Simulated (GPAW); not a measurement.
KBr:

```
Br K
1.0
     0.00000    3.30000    3.30000
     3.30000    0.00000    3.30000
     3.30000    3.30000    0.00000
Br K
1 1
Cartesian
  3.3000 3.3000 3.3000
  0.0000 0.0000 0.0000
```

```yaml
Program: GPAW 26.7.0
Task: relaxation of cell and atoms
Functional: BLYP
Potentials_or_basis: PAW data sets generated in the run's folder for this functional
Cutoff: 600 eV
Basis: pw
k_mesh: 7 × 7 × 7
Occupations: fermi-dirac, width 0.05 eV
Spin: no spin polarisation
```

At the start: pressure 1.4 GPa; volume 35.94 Å³/atom.

Question: Where does the relaxation end?

Answer: Over 4 steps the energy falls by 15.0 meV/atom and the volume is 39.45 Å³/atom (+9.8 %); space group Fm-3m (No. 225, to 0.05 Å).

Step by step:
| step | energy change (eV) | largest force (eV/Å) | pressure (GPa) | volume (Å³) |
| --- | --- | --- | --- | --- |
| 1 | 0.0000 | 0.0000 | 1.44 | 71.87 |
| 2 | -0.0043 | 0.0000 | 1.31 | 72.37 |
| 3 | -0.0296 | 0.0000 | 0.13 | 78.17 |
| 4 | -0.0301 | 0.0000 | 0.02 | 78.90 |

Final structure:
```
Br K
1.0
     0.00000    3.40417    3.40417
     3.40417    0.00000    3.40417
     3.40417    3.40417    0.00000
Br K
1 1
Direct
  0.50000 0.50000 0.50000
  0.00000 0.00000 0.00000
```

Caveat: the real-space grid changes only in steps as the cell moves.

Run time: the BLYP cell relaxation behind this (2 atoms in its input) needed 42 s of wall time on one thread of Arm Neoverse V2. The host was shared with other jobs, which can slow a run.
